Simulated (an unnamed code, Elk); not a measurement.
## Response of AlAs to small distortions

```
CELL_PARAMETERS angstrom
0.00000 2.83040 2.83040
2.83040 0.00000 2.83040
2.83040 2.83040 0.00000
ATOMIC_POSITIONS crystal
Al 0.00000 0.00000 0.00000
As 0.75000 0.75000 0.75000
```

Atoms are numbered in the order listed.

The cell is COD entry 1540257, as deposited and not checked against the literature; nothing was relaxed.

The calculation used DFT, PBE, all-electron APW+lo, Dirac cores, scalar-relativistic bands (Elk 11.2.3 with local patches).

The runs use a Γ-centred 9×9×9 k mesh, Fermi–Dirac smearing of 0.0544 eV, R·Kmax = 8 on the mean sphere radius, lmax = 10, no spin polarisation; local orbitals for empty d or f shells were added to the species files; the unnamed code's LAPW agrees with Elk's plain run of this crystal within 0.15 eV in the gap (where the two part, Elk's levels and gaps are left out).

Semilocal functionals give too small gaps.

x, y and z are the Cartesian axes of the cell as listed; fractional coordinates follow a strain, and an engineering shear is twice the off-diagonal strain component.

Vzz stands for the principal value of largest size of the field-gradient tensor, whatever its axis.

(1) One change gave: Vzz in 10²¹ V/m²: Al1 0 → 0.86 (η = 0.00), As2 0 → 2.99 (η = 0.00); gap on the k mesh 1.51 → 1.43 eV. Which change was it?
A. equal xy, yz and zx engineering shear strains of -3 %
B. equal xy, yz and zx engineering shear strains of -2 %
C. equal xy, yz and zx engineering shear strains of +3 %
D. equal xy, yz and zx engineering shear strains of +2 %
E. equal xy, yz and zx engineering shear strains of -1 %

## Answers

(1) C. For equal xy, yz and zx engineering shear strains of -3 %: Vzz in 10²¹ V/m²: Al1 0 → -0.87 (η = 0.00), As2 0 → -3.16 (η = 0.00); gap on the k mesh 1.51 → 1.39 eV. For equal xy, yz and zx engineering shear strains of -1 %: Vzz in 10²¹ V/m²: Al1 0 → -0.29 (η = 0.00), As2 0 → -1.03 (η = 0.00); gap on the k mesh 1.51 → 1.48 eV. For equal xy, yz and zx engineering shear strains of +2 %: Vzz in 10²¹ V/m²: Al1 0 → 0.58 (η = 0.00), As2 0 → 2.01 (η = 0.00); gap on the k mesh 1.51 → 1.46 eV. For equal xy, yz and zx engineering shear strains of -2 %: Vzz in 10²¹ V/m²: Al1 0 → -0.58 (η = 0.00), As2 0 → -2.09 (η = 0.00); gap on the k mesh 1.51 → 1.44 eV.

Wall-clock times with 2 atoms in the input: unnamed code, 16 s on one thread (processor not recorded). Some hosts were shared, and the unnamed code was a development build.
